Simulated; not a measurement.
## What is wrong with this input? (Ta2Si)

Someone meant to compute Ta2Si with PBEsol, plane waves and PAW and wrote this input.

```yaml
crystal:
  lattice:
    - [-3.0877629443, 3.0877629443, 2.5236412193]
    - [3.0877629443, -3.0877629443, 2.5236412193]
    - [3.0877629443, 3.0877629443, -2.5236412193]
  atoms:
    - { symbol: Ta, position: [0.66359321, 0.83640679, 0.5] }
    - { symbol: Ta, position: [0.83640679, 0.33640679, 0.17281358] }
    - { symbol: Ta, position: [0.33640679, 0.16359321, 0.5] }
    - { symbol: Ta, position: [0.16359321, 0.66359321, 0.82718642] }
    - { symbol: Si, position: [0.25, 0.25, 0.0] }
    - { symbol: Si, position: [0.75, 0.75, 0.0] }
basis:
  ecutwfc: 420
kpoints:
  mp_grid: { grid: [10, 10, 10] }
hamiltonian:
  xc: scan2
scf:
  occupations: { method: gaussian, width: 0.1 }
output:
  forces: true
  stress: true
  eigenvalues: true
```

Command:

```bash
dft run input.yaml --threads 1 --pin off --max-ram 2560MiB --backend cpu --events-out ev --progress --plain --runs-dir out
```

Output, shortened:

```text
Error: YAML parse error: error: line 18 column 7: hamiltonian.xc: unknown variant `scan2`, expected one of `lda`, `lda-pw`, `pw92`, `pbe`, `pbesol`, `rpbe`, `revpbe`, `blyp`, `pbe0`, `revpbe0`, `b3lyp`, `b3lyp5`, `hse06`, `wpbeh`, `hiss`, `lc_wpbe`, `cam_b3lyp`, `hf`, `r2scan`, `r2scanh`, `r2scan0`, `r2scan50`
  --> <input>:18:7
   |
16 |   mp_grid: { grid: [10, 10, 10] }
17 | hamiltonian:
18 |   xc: scan2
   |       ^ hamiltonian.xc: unknown variant `scan2`, expected one of `lda`, `lda-pw`, `pw92`, `pbe`, `pbesol`, `rpbe`, `revpbe`, `blyp`, `pbe0`, `revpbe0`, `b3lyp`, `b3lyp5`, `hse06`, `wpbeh`, `hiss`, `lc_wpbe`, `cam_b3lyp`, `hf`, `r2scan`, `r2scanh`, `r2scan0`, `r2scan50`
19 | scf:
20 |   occupations: { method: gaussian, width: 0.1 }
   |
```

Question: What is the cause?
A. One k-point for a metal
B. A smearing that washes the moments out
C. An SCF threshold too tight for the iterations allowed
D. A functional's name that the program doesn't know
E. Fixed occupations on a metal

Answer: D. The name isn't in the program's list. The cure is a listed name.

The change to the input:

```diff
 hamiltonian:
-  xc: scan2
+  xc: pbesol
```

Result of the mended run: a largest force of 0.060 eV/Å, a pressure of -3.11 GPa.

Time of the mended run: 40 s on 1 thread of Intel(R) Xeon(R) Processor @ 2.50GHz (Skylake/Cascade Lake) (shared host), peak memory 0.54 GiB.